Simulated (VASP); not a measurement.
# GaAs (P6_3mc) in VASP: further runs

One crystal, GaAs, is run at these levels: PBEsol, LDA, PBE, PBE+D3(BJ); tasks: relaxation of cell and atoms.

Program: VASP 6.6.1. These are calculated values, not measurements. Logs are shortened: lines on timing, memory, paths and dates and some standing lists are left out, and cuts for length are marked.

## (1) The crystal as given

Symmetry: P6_3mc, No. 186, hexagonal system. The conventional cell has a = 3.994 Å, b = 3.994 Å, c = 6.586 Å, α = 90.00°, β = 90.00°, γ = 120.00°. Ga (site symmetry 3m) is surrounded by 4 As at 2.45 to 2.46 Å. As (site symmetry 3m) has 4 Ga at 2.45 to 2.46 Å as nearest neighbours.

Measurements of this composition are mostly on another form, of space group No. 216.

## (2) Relaxation of cell and atoms, PBEsol

INCAR

```
ALGO = Normal
EDIFF = 1E-7
EDIFFG = -0.005
ENCUT = 600
GGA = PS
IBRION = 2
ISIF = 3
ISMEAR = 0
LASPH = True
LCHARG = False
LREAL = False
LWAVE = False
NELM = 60
NSW = 90
PREC = Accurate
SIGMA = 0.1
```

KPOINTS

```
k-points
0
Gamma
  12 12 6
```

POSCAR

```
GaAs
1.0
    3.9935904400      0.0000000000      0.0000000000
   -1.9967952200      3.4585507800      0.0000000000
    0.0000000000      0.0000000000      6.5861091900
Ga As
2 2
Direct
    0.3333333300      0.6666666700      0.9999841000
    0.6666666700      0.3333333300      0.4999841000
    0.3333333300      0.6666666700      0.3740159000
    0.6666666700      0.3333333300      0.8740159000
```

Potentials or basis: VASP PAW PBE potentials, release 64 (Ga_d, As).

The run is started by

```
$ cat potpaw_PBE.64/Ga_d/POTCAR potpaw_PBE.64/As/POTCAR > POTCAR
$ mpirun -np 1 vasp_std > vasp.out
```

OUTCAR:

```text
EDIFF = 1E-7
   EDIFFG = -0.005
   ENCUT = 600
   GGA = PS
   IBRION = 2
   ISIF = 3
   ISMEAR = 0
   LASPH = True
   LREAL = False
   NELM = 60
   NSW = 90
   PREC = Accurate

 ion  position               nearest neighbor table
   1  0.333  0.667  1.000-   4 2.45   4 2.45   4 2.45   3 2.46
   2  0.667  0.333  0.500-   3 2.45   3 2.45   3 2.45   4 2.46
   3  0.333  0.667  0.374-   2 2.45   2 2.45   2 2.45   1 2.46
   4  0.667  0.333  0.874-   1 2.45   1 2.45   1 2.45   2 2.46

  LATTYP: Found a hexagonal cell.
 ALAT       =     3.9935904400
 C/A-ratio  =     1.6491699109

  Lattice vectors:

 A1 = (   3.9935904400,   0.0000000000,   0.0000000000)
 A2 = (  -1.9967952200,   3.4585507800,   0.0000000000)
 A3 = (   0.0000000000,   0.0000000000,   6.5861091900)

Analysis of symmetry for initial positions (statically):
=====================================================================
 Subroutine PRICEL returns:
 Original cell was already a primitive cell.

 Routine SETGRP: Setting up the symmetry group for a
 hexagonal supercell.

 Subroutine GETGRP returns: Found 12 space group operations
 (whereof  6 operations were pure point group operations)
 out of a pool of 24 trial point group operations.

The static configuration has the point symmetry C_3v.
 The point group associated with its full space group is C_6v.

Analysis of symmetry for dynamics (positions and initial velocities):
=====================================================================
 Subroutine PRICEL returns:
 Original cell was already a primitive cell.

 Routine SETGRP: Setting up the symmetry group for a
 hexagonal supercell.

 Subroutine GETGRP returns: Found 12 space group operations
 (whereof  6 operations were pure point group operations)
 out of a pool of 24 trial point group operations.

The dynamic configuration has the point symmetry C_3v.
 The point group associated with its full space group is C_6v.

 Subroutine INISYM returns: Found 12 space group operations
 (whereof  6 operations are pure point group operations),
 and found     1 'primitive' translations

----------------------------------------------------------------------------------------

                                     Primitive cell

  volume of cell :      90.9676

  direct lattice vectors                    reciprocal lattice vectors
     3.993590440  0.000000000  0.000000000     0.250401240  0.144569223  0.000000000
    -1.996795220  3.458550780  0.000000000     0.000000000  0.289138447  0.000000000
     0.000000000  0.000000000  6.586109190     0.000000000  0.000000000  0.151834713

  length of vectors
     3.993590440  3.993590446  6.586109190     0.289138447  0.289138447  0.151834713

  position of ions in fractional coordinates (direct lattice)
     0.333333330  0.666666670  0.999984100
     0.666666670  0.333333330  0.499984100
     0.333333330  0.666666670  0.374015900
     0.666666670  0.333333330  0.874015900

  ion indices of the primitive-cell ions
   primitive index   ion index
                 1           1
                 2           2
                 3           3
                 4           4

----------------------------------------------------------------------------------------

 KPOINTS: k-points

Automatic generation of k-mesh.
 Grid dimensions read from file:
 generate k-points for:   12   12    6

 Generating k-lattice:

  Cartesian coordinates                     Fractional coordinates (reciprocal lattice)
     0.020866770  0.012047435  0.000000000     0.083333333  0.000000000  0.000000000
     0.000000000  0.024094871  0.000000000     0.000000000  0.083333333  0.000000000
     0.000000000  0.000000000  0.025305786     0.000000000  0.000000000  0.166666667

  Length of vectors
     0.024094871  0.024094871  0.025305786

  Shift w.r.t. Gamma in fractional coordinates (k-lattice)
     0.000000000  0.000000000  0.000000000

 Subroutine IBZKPT returns following result:
 ===========================================

 Found     76 irreducible k-points:

 Following reciprocal coordinates:
            Coordinates               Weight
  0.000000  0.000000  0.000000      1.000000
  0.083333 -0.000000  0.000000      6.000000
  0.166667  0.000000  0.000000      6.000000
  0.250000  0.000000  0.000000      6.000000
  0.333333 -0.000000  0.000000      6.000000
  0.416667  0.000000  0.000000      6.000000
[... 16 lines left out ...]
  0.250000  0.000000  0.166667     12.000000
  0.333333 -0.000000  0.166667     12.000000
 [... further k-points ...]
   k-points           NKPTS =     76   k-points in BZ     NKDIM =     76   number of bands    NBANDS=     22
   number of dos      NEDOS =    301   number of ions     NIONS =      4
   total plane-waves  NPLWV =  55296
   dimension x,y,z NGX =    32 NGY =   32 NGZ =   54
   dimension x,y,z NGXF=    64 NGYF=   64 NGZF=  108
   ions per type =               2   2
   NGX,Y,Z   is equivalent  to a cutoff of  13.32, 13.32, 13.63 a.u.
   NGXF,Y,Z  is equivalent  to a cutoff of  26.64, 26.64, 27.26 a.u.
 SYSTEM =  unknown system
   PREC   = accura    normal or accurate (medium, high low for compatibility)
   ISTART =      0    job   : 0-new  1-cont  2-samecut
   ICHARG =      2    charge: 1-file 2-atom 10-const
   ISPIN  =      1    spin polarized calculation?
   LNONCOLLINEAR =      F non collinear calculations
   LSORBIT =      F    spin-orbit coupling
   LASPH  =      T    aspherical Exc in radial PAW
   ENCUT  =  600.0 eV  44.10 Ry    6.64 a.u.   7.98  7.98 13.15*2*pi/ulx,y,z
   NELM   =     60;   NELMIN=  2; NELMDL= -5     # of ELM steps
   EDIFF  = 0.1E-06   stopping-criterion for ELM
   LREAL  =      F    real-space projection
   EDIFFG = -.5E-02   stopping-criterion for IOM
   NSW    =     90    number of steps for IOM
   IBRION =      2    ionic relax: 0-MD 1-quasi-New 2-CG
   NFREE  =      1    steps in history (QN), initial steepest desc. (CG)
   ISIF   =      3    stress and relaxation
   ISYM   =      2    0-nonsym 1-usesym 2-fastsym
   POTIM  = 0.5000    time-step for ionic-motion
   TEBEG  =    0.0;   TEEND  =   0.0 temperature during run
   PSTRESS=    0.0 pullay stress
   NELECT =      36.0000    total number of electrons
   NUPDOWN=      -1.0000    fix difference up-down
   EMIN   =  10.00;   EMAX   =-10.00  energy-range for DOS
   EFERMI =   0.00;   METHOD = LEGACY
   ISMEAR =     0;   SIGMA  =   0.10  broadening in eV -4-tet -1-fermi 0-gaus
   EFERMI_NEDOS =   21; number of points for ismear=-14 and -15
   IALGO  =     38    algorithm
   IMIX   =      4    mixing-type and parameters
     AMIX     =   0.40;   BMIX     =  1.00
     AMIX_MAG =   1.60;   BMIX_MAG =  1.00
  volume/ion in A,a.u.               =      22.74       153.47
  Fermi-wavevector in a.u.,A,eV,Ry     =   1.201933  2.271323 19.655549  1.444642
  Thomas-Fermi vector in A             =   2.337728
   LORBIT       =      0    0 simple, 1 ext, 2 COOP (PROOUT), +10 PAW based schemes
   GGA     = PS    functional components
   LHFCALC =     F    Hartree Fock is set to
   AEXX    =    0.0000 exact exchange contribution
   IVDW    =     0    specifies the selected vdW correction
   LEPSILON=     F    determine dielectric tensor
   LRPA    =     F    only Hartree local field effects (RPA)
 conjugate gradient relaxation of ions
 non-spin polarized calculation
 Gauss-broadening in eV      SIGMA  =   0.10
  energy-cutoff  :      600.00
  volume of cell :       90.97
 maximum number of plane-waves:      3056
 NGX is ok and might be reduce to    32
   NGX = 15   NGY = 15   NGZ = 27

--------------------------------------- Ionic step        1  -------------------------------------------

 number of electron      35.9999993 magnetization

 Free energy of the ion-electron system (eV)
  ---------------------------------------------------
  ext. energy  EPLUGINS =         0.00000000
  ---------------------------------------------------
  free energy    TOTEN  =       -18.14134375 eV

  energy without entropy =      -18.14134101  energy(sigma->0) =      -18.14134238

------------------------ aborting loop because EDIFF is reached ----------------------------------------

  FORCE on cell =-STRESS in cart. coord.  units (eV):
  Direction    XX          YY          ZZ          XY          YZ          ZX
  --------------------------------------------------------------------------------------
  -------------------------------------------------------------------------------------
  Total       -0.0864872     -0.0864872     -0.1228542      0.0000000      0.0000000      0.0000000
  in kB       -1.5232660     -1.5232660     -2.1637842      0.0000000      0.0000000      0.0000000
  external PRESSURE =      -1.7367720 kB  Pullay stress =       0.0000000 kB
[... 61 lines left out ...]
  energy  without entropy=      -18.1414279349  energy(sigma->0) =      -18.14142872

--------------------------------------- Ionic step        3  -------------------------------------------

 number of electron      35.9999994 magnetization

 Free energy of the ion-electron system (eV)
  ---------------------------------------------------
  ext. energy  EPLUGINS =         0.00000000
  ---------------------------------------------------
  free energy    TOTEN  =       -18.14145851 eV

  energy without entropy =      -18.14145661  energy(sigma->0) =      -18.14145756

 E-fermi :   4.0831     XC(G=0):  -9.7473

 val. band max:        3.8616490102   @ k =   0.0000   0.0000   0.0000
 cond. band min:       4.2894690354   @ k =   0.0000   0.0000   0.0000
 fundamental gap:      0.4278200252
 Fermi energy:         4.0830965025

 k-point     1 :       0.0000    0.0000    0.0000
  band No.  band energies     occupation
      1     -11.0891      2.00000
      2     -11.0094      2.00000
      3     -11.0063      2.00000
      4     -11.0063      2.00000
      5     -10.9938      2.00000
      6     -10.9938      2.00000
[... 574 lines left out ...]
      6     -10.9729      2.00000
[... 14 lines left out ...]
     21       7.5152      0.00000
     22       8.6485      0.00000

 [... further k-points ...]

------------------------ aborting loop because EDIFF is reached ----------------------------------------

  FORCE on cell =-STRESS in cart. coord.  units (eV):
  Direction    XX          YY          ZZ          XY          YZ          ZX
  --------------------------------------------------------------------------------------
  -------------------------------------------------------------------------------------
  Total       -0.0097852     -0.0097852     -0.0124805      0.0000000      0.0000000      0.0000000
  in kB       -0.1727439     -0.1727439     -0.2203255      0.0000000      0.0000000      0.0000000
  external PRESSURE =      -0.1886044 kB  Pullay stress =       0.0000000 kB
[... 19 lines left out ...]
  FREE ENERGIE OF THE ION-ELECTRON SYSTEM (eV)
  ---------------------------------------------------
  free  energy   TOTEN  =       -18.1414585148 eV

  energy  without entropy=      -18.1414566068  energy(sigma->0) =      -18.14145756

 reached required accuracy - stopping structural energy minimisation
```

Wall time 2 min (1 thread of Intel Xeon 6975P-C (Granite Rapids), shared host); peak memory 0.34 GiB.

What came out:

```
Free energy                            : -18.1415 eV
Relaxed volume                         : 22.69 Å³/atom
Relaxed cell                           : a = 3.991 Å, b = 3.991 Å, c = 6.580 Å, α = 90.00°, β = 90.00°, γ = 120.00°
Space group after relaxing (to 0.05 Å) : P6_3mc (No. 186)
Energy gained by relaxing              : 0.0 meV/atom
Ionic steps                            : 3
Pressure after relaxing                : 0.0 GPa
Band gap on the k mesh                 : 0.43 eV, direct
```

Step by step:
```
step  energy change (eV)  largest force (eV/Å)  pressure (GPa)  volume (Å³)
   1              0.0000                0.0053           -0.17        90.97
   2             -0.0001                0.0021            0.09        90.64
   3             -0.0001                0.0010           -0.02        90.76
```

Final structure:
```
Ga As
1.0
     3.99088    0.00000    0.00000
    -1.99544    3.45620    0.00000
     0.00000    0.00000    6.57975
Ga As
2 2
Direct
  0.33333 0.66667 0.00001
  0.66667 0.33333 0.50001
  0.33333 0.66667 0.37399
  0.66667 0.33333 0.87399
```

Levels at points of the mesh, in eV from the valence-band top:
```
           k point  band 14  band 15  band 16  band 17  band 18  band 19  band 20  band 21  band 22
(0.00, 0.00, 0.00)    -1.26    -1.26    -0.19     0.00     0.00     0.43     0.64     3.43     3.43
(0.50, 0.00, 0.00)    -5.88    -4.17    -2.75    -2.47    -1.23     1.22     2.24     3.70     4.50
(0.00, 0.00, 0.50)    -4.30    -0.72    -0.72    -0.72    -0.72     1.37     1.37     4.25     4.25
(0.50, 0.00, 0.50)    -6.78    -2.24    -2.24    -2.12    -2.12     1.20     1.20     2.83     2.83
```

Caveat: the PAW data sets were made with another functional, which shifts forces and pressure a little.

## (3) Relaxation of cell and atoms, LDA

Changes to INCAR since step 2:

```diff
@@ -4,3 +4,3 @@
 ENCUT = 600
-GGA = PS
+GGA = CA
 IBRION = 2
```

KPOINTS is that of step 2.

POSCAR is that of step 2.

Potentials or basis: VASP PAW LDA potentials, release 64 (Ga_d, As).

The run is started by

```
$ cat potpaw_LDA.64/Ga_d/POTCAR potpaw_LDA.64/As/POTCAR > POTCAR
$ mpirun -np 1 vasp_std > vasp.out
```

Wall time 3.7 min (1 thread of Intel Xeon 6975P-C (Granite Rapids), shared host); peak memory 0.32 GiB.

The run converged. Its results:

```yaml
Free_energy: -19.2395 eV
Relaxed_volume: 22.06 Å³/atom
Relaxed_cell: a = 3.954 Å, b = 3.954 Å, c = 6.520 Å, α = 90.00°, β = 90.00°, γ = 120.00°
Space_group_after_relaxing_to_0.05_Å: P6_3mc (No. 186)
Energy_gained_by_relaxing: 4.6 meV/atom
Ionic_steps: 7
Pressure_after_relaxing: 0.0 GPa
Band_gap_on_the_k_mesh: 0.51 eV, direct
```

Step by step:
| step | energy change (eV) | largest force (eV/Å) | pressure (GPa) | volume (Å³) |
| --- | --- | --- | --- | --- |
| 1 | 0.0000 | 0.0009 | -2.10 | 90.97 |
| 2 | -0.0147 | 0.0133 | 0.99 | 87.10 |
| 3 | -0.0183 | 0.0086 | 0.01 | 88.25 |
| 4 | -0.0183 | 0.0084 | -0.06 | 88.31 |
| 5 | -0.0183 | 0.0012 | -0.04 | 88.30 |
| 6 | -0.0183 | 0.0002 | -0.04 | 88.30 |
| 7 | -0.0183 | 0.0020 | 0.03 | 88.26 |

Final structure:
```
CELL_PARAMETERS angstrom
3.95357 0.00000 0.00000
-1.97678 3.42389 0.00000
0.00000 0.00000 6.52007
ATOMIC_POSITIONS crystal
Ga 0.33333 0.66667 0.00005
Ga 0.66667 0.33333 0.50005
As 0.33333 0.66667 0.37395
As 0.66667 0.33333 0.87395
```

Levels at points of the mesh, in eV from the valence-band top:
| k point | band 14 | band 15 | band 16 | band 17 | band 18 | band 19 | band 20 | band 21 | band 22 |
| --- | --- | --- | --- | --- | --- | --- | --- | --- | --- |
| (0.00, 0.00, 0.00) | -1.30 | -1.30 | -0.20 | 0.00 | 0.00 | 0.51 | 0.64 | 3.41 | 3.41 |
| (0.50, 0.00, 0.00) | -6.01 | -4.30 | -2.84 | -2.56 | -1.28 | 1.18 | 2.26 | 3.69 | 4.50 |
| (0.00, 0.00, 0.50) | -4.39 | -0.75 | -0.75 | -0.75 | -0.75 | 1.40 | 1.40 | 4.26 | 4.26 |
| (0.50, 0.00, 0.50) | -6.94 | -2.31 | -2.31 | -2.19 | -2.19 | 1.17 | 1.17 | 2.81 | 2.81 |

A k mesh can miss the band edges. As with any semilocal functional, this LDA gap is likely too small.

## (4) Relaxation of cell and atoms, PBE

Changes to INCAR since step 3:

```diff
@@ -4,3 +4,3 @@
 ENCUT = 600
-GGA = CA
+GGA = PE
 IBRION = 2
```

KPOINTS is that of step 3.

POSCAR is that of step 3.

Potentials or basis: VASP PAW PBE potentials, release 64 (Ga_d, As).

The run is started by

```
$ cat potpaw_PBE.64/Ga_d/POTCAR potpaw_PBE.64/As/POTCAR > POTCAR
$ mpirun -np 1 vasp_std > vasp.out
```

Wall time 5 min (1 thread of Intel Xeon 6975P-C (Granite Rapids), shared host); peak memory 0.35 GiB.

It converged, with:

```
Free energy                            : -16.5044 eV
Relaxed volume                         : 23.76 Å³/atom
Relaxed cell                           : a = 4.052 Å, b = 4.052 Å, c = 6.682 Å, α = 90.00°, β = 90.00°, γ = 120.00°
Space group after relaxing (to 0.05 Å) : P6_3mc (No. 186)
Energy gained by relaxing              : 8.9 meV/atom
Ionic steps                            : 8
Pressure after relaxing                : 0.0 GPa
Largest force after relaxing           : 0.003 eV/Å
Band gap on the k mesh                 : 0.16 eV, direct
```

Forces in eV/Å, atoms in the order of the input:
```
Ga   0.000  0.000 -0.003
Ga   0.000  0.000 -0.003
As   0.000  0.000  0.003
As   0.000  0.000  0.003
```

Step by step:
```csv
step,energy change (eV),largest force (eV/Å),pressure (GPa),volume (Å³)
1,0.0000,0.0128,2.94,90.97
2,-0.0314,0.0174,-0.90,96.56
3,-0.0357,0.0104,0.00,95.04
4,-0.0357,0.0109,-0.06,95.12
5,-0.0358,0.0010,0.02,95.01
6,-0.0358,0.0044,-0.02,95.04
7,-0.0358,0.0021,0.04,95.02
8,-0.0358,0.0034,0.01,95.03
```

Final structure:
```
CELL_PARAMETERS angstrom
4.05238 0.00000 0.00000
-2.02619 3.50947 0.00000
0.00000 0.00000 6.68201
ATOMIC_POSITIONS crystal
Ga 0.33333 0.66667 0.99999
Ga 0.66667 0.33333 0.49999
As 0.33333 0.66667 0.37401
As 0.66667 0.33333 0.87401
```

Levels at points of the mesh, in eV from the valence-band top:
```tsv
k point	band 15	band 16	band 17	band 18	band 19	band 20	band 21	band 22
(0.00, 0.00, 0.00)	-1.18	-0.18	0.00	0.00	0.16	0.61	3.48	3.48
(0.50, 0.00, 0.00)	-3.89	-2.57	-2.27	-1.15	1.36	2.16	3.78	4.54
(0.00, 0.00, 0.50)	-0.67	-0.67	-0.67	-0.67	1.30	1.30	4.27	4.27
(0.50, 0.00, 0.50)	-2.10	-2.10	-1.97	-1.97	1.25	1.25	2.95	2.95
```

PBE gaps usually lie below the measured ones, often by a third to a half.

(Part 1 of 2 ends here.)
